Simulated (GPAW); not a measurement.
The system is YN.

```
Y N
1.0
     0.00000    2.43850    2.43850
     2.43850    0.00000    2.43850
     2.43850    2.43850    0.00000
Y N
1 1
Direct
  0.00000 0.00000 0.00000
  0.50000 0.50000 0.50000
```

- Program: GPAW 26.7.0
- Task: single point
- Functional: PBE
- Potentials or basis: GPAW PAW data sets (gpaw-data 1.2.1)
- Cutoff: 800 eV
- Basis: pw
- k mesh: 9 × 9 × 9
- Occupations: fermi-dirac, width 0.05 eV
- Spin: no spin polarisation

On this cell: pressure 1.7 GPa; largest force zero by symmetry; band gap on the k mesh 0.26 eV, indirect (least direct gap 0.66 eV).

The same run follows on a disturbed copy (atoms moved at random, drawn with an rms of 0.05 Å):

```xyz
2
Lattice="0.0000 2.4385 2.4385 2.4385 0.0000 2.4385 2.4385 2.4385 0.0000" Properties=species:S:1:pos:R:3 pbc="T T T"
Y    -0.0001    0.0723   -0.0143
N     2.4711    2.4349    2.4272
```

What changes?

The energy moves by +2.7 meV/atom; pressure 1.9 GPa; largest force 0.158 eV/Å; band gap on the k mesh 0.35 eV, indirect (least direct gap 0.72 eV).

Forces in eV/Å, atoms in the order of the input:
```
Y    0.051 -0.149  0.004
N   -0.051  0.149 -0.004
```

Stress tensor (GPa, compression positive):
```
1.69 0.07 0.00
0.07 2.69 0.01
0.00 0.01 1.45
```

Caveats: an odd mesh through Γ misses points on the zone boundary, where band edges often lie.

Time and hardware: of two timed runs behind this (PBE single point; inputs of 2 atoms), the shorter took 9 s of wall time and the longer 3.6 min, on one thread of AMD EPYC 9R45 (Zen 5) or Arm Neoverse V1. The hosts were shared, so the times are rough.
